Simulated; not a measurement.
## TeRh: computed properties

All numbers below come from DFT PBE, scalar-relativistic, plane waves, PAW.

Cutoff 420 eV; k points 12×12×8 on the computed 4-atom cell (Γ-centred); Gaussian smearing, width 0.10 eV; no spin polarisation.

The structure is relaxed at this level of theory with its symmetry kept. Whether it is the stable form of this composition wasn't checked.

The structure is hexagonal, space group P6_3/mmc (No. 194). The conventional cell has a = 4.062 Å, b = 4.062 Å, c = 5.696 Å, α = 90.00°, β = 90.00°, γ = 120.00°. Around Te (site symmetry -6m2) lie 6 Rh at 2.74 Å. Around Rh (site symmetry -3m) lie 6 Te at 2.74 Å and 2 Rh at 2.85 Å.

- Volume per atom: 20.35 Å³
- Formation energy from the elements' standard states (uncorrected): -0.293 eV/atom
- Kohn–Sham band gap: none (metal)
- Density of states at the Fermi level: 2.51 states/eV per cell
- Löwdin character within 0.5 eV of the Fermi level: Rh 4d 57 %, Te 5p 32 %
- Bader charges (e): Te (2 in the cell) 0.21, Rh (2 in the cell) -0.21

Spin-orbit coupling is left out, which matters for the bands of heavy elements.

Cost: 1 run of about 1.3 core-minutes, on Arm Neoverse V2 (shared hosts).